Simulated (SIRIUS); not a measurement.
Write the native input for SIRIUS 7.10.0 that does the following.

- Task: single point
- Functional: PBE
- Potentials or basis: PseudoDojo 0.4.1 PBE standard (scalar relativistic)
- Cutoff: 1152 eV
- Density cutoff: 4606 eV
- k mesh: 8 × 8 × 8
- Occupations: fermi-dirac, width 0.05 eV
- Spin: no spin polarisation
- Libxc names: ["XC_GGA_X_PBE", "XC_GGA_C_PBE"]
- Energy tol: 1e-08 Ha
- Density tol: 1e-06
- Mixer: anderson
- Mixing beta: 0.7
- Max scf: 100
- Radial cutoff for the potentials' integrals: 6.5 bohr

The system is TiPd.

```
Pd Ti
1.0
     3.18000    0.00000    0.00000
     0.00000    3.18000    0.00000
     0.00000    0.00000    3.18000
Pd Ti
1 1
Direct
  0.98753 0.00347 0.00229
  0.51128 0.49984 0.50092
```

The cell isn't the ideal one: atoms moved at random, drawn with an rms of 0.05 Å.

These files were run (other wordings do the same):

sirius.json

```json
{
  "control": {
    "processing_unit": "cpu",
    "verbosity": 2,
    "num_bands_to_print": 23,
    "print_forces": true,
    "print_stress": true
  },
  "parameters": {
    "electronic_structure_method": "pseudopotential",
    "xc_functionals": ["XC_GGA_X_PBE", "XC_GGA_C_PBE"],
    "gk_cutoff": 9.2,
    "pw_cutoff": 18.4,
    "ngridk": [8, 8, 8],
    "shiftk": [0, 0, 0],
    "smearing": "fermi_dirac",
    "smearing_width": 0.0018374661,
    "num_bands": 23,
    "num_mag_dims": 0,
    "num_dft_iter": 100,
    "energy_tol": 1e-08,
    "density_tol": 1e-06
  },
  "iterative_solver": {
    "type": "davidson",
    "min_tolerance": 1e-09,
    "tolerance_scale": [0.1, 0.25]
  },
  "mixer": {
    "type": "anderson",
    "beta": 0.7,
    "max_history": 8
  },
  "settings": {
    "tol_ne": 1e-10,
    "pseudo_grid_cutoff": 6.5
  },
  "unit_cell": {
    "lattice_vectors": [
      [6.00932907631, 0.0, 0.0],
      [0.0, 6.00932907631, 0.0],
      [0.0, 0.0, 6.00932907631]
    ],
    "atom_coordinate_units": "lattice",
    "atom_types": ["Pd", "Ti"],
    "atom_files": {
      "Ti": "Ti.json",
      "Pd": "Pd.json"
    },
    "atoms": {
      "Pd": [
        [-0.01247, 0.003469, 0.002285]
      ],
      "Ti": [
        [0.511277, 0.499844, 0.500919]
      ]
    }
  }
}
```

Potentials or basis: PseudoDojo 0.4.1 PBE standard (scalar relativistic).

Run with:

```console
$ upf_to_json Ti.upf
$ upf_to_json Pd.upf
$ OMP_NUM_THREADS=1 sirius.scf --input=sirius.json --output=out.json --task=0
```

Results of the run:

The pressure is -0.3 GPa and the largest force is 0.240 eV/Å. The band gap on the k mesh is none (metal or under the smearing width).

Caveat: this set's palladium file may shift the pressure by some GPa.

It took 8.7 min on 1 thread of Arm Neoverse V1 (shared host), peak memory 1.5 GiB.
